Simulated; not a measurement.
SbAs under changes of volume

One of the cells (26.599 Å³/atom); the others are scaled copies at fixed shape and fractional positions:

```
Sb As
1.0
     2.03271    1.17359    3.71659
    -2.03271    1.17359    3.71659
     0.00000   -2.34718    3.71659
Sb As
1 1
Direct
  0.77090 0.77090 0.77090
  0.22910 0.22910 0.22910
```

The cell is a database's computed one.

```yaml
Program: an electronic-structure code
Functional: PBEsol
Potentials_or_basis: all-electron LAPW, scalar-relativistic
Cutoff: 272 eV (chosen from the basis error)
Basis_error_allowed: 0.0005 eV/atom
k_mesh: 8 × 8 × 8
Occupations: fermi-dirac, width 0.05 eV
Spin: no spin polarisation
```

| volume (Å³/atom) | energy over the lowest point (meV/atom) | pressure (GPa) | largest force (eV/Å) |
| --- | --- | --- | --- |
| 25.003 | 6.30 | 2.4 | 0.504 |
| 25.535 | 0.73 | 0.9 | 0.358 |
| 26.067 | 0.00 | -0.5 | 0.223 |
| 26.599 | ? | ? | ? |
| 27.131 | 11.17 | -2.8 | 0.016 |
| 27.663 | 22.21 | -3.8 | 0.122 |
| 28.194 | 36.40 | -4.7 | 0.222 |

Task: What does the run at 26.599 Å³/atom give?

Result: Energy over the lowest point 3.63 meV/atom; pressure -1.7 GPa; largest force 0.099 eV/Å.

Worked out: A Birch-Murnaghan fit of order 3 (a polynomial in V^(-2/3)) to the other rows has its minimum at 25.88 Å³/atom with B0 = V·E''(V) = 66 GPa and B' = 4.2 at fixed shape and positions, which overstates the stiffness. It gives 3.63 meV/atom at 26.599 Å³/atom, against the run's 3.63, and -dE/dV = -1.7 GPa, against -1.7.

Energies are extrapolated to zero smearing.

Time and hardware: 7 timed runs behind this (PBEsol single point; inputs of 2 atoms) took 33 to 45 s of wall time each (median 35 s), on one thread of Arm Neoverse V1. Launch command: `dft run input.yaml --threads 1 --pin off --max-ram 3072MiB --backend cpu --events-out ev --progress --plain --runs-dir out`. The hosts were shared, and the program was a development build.
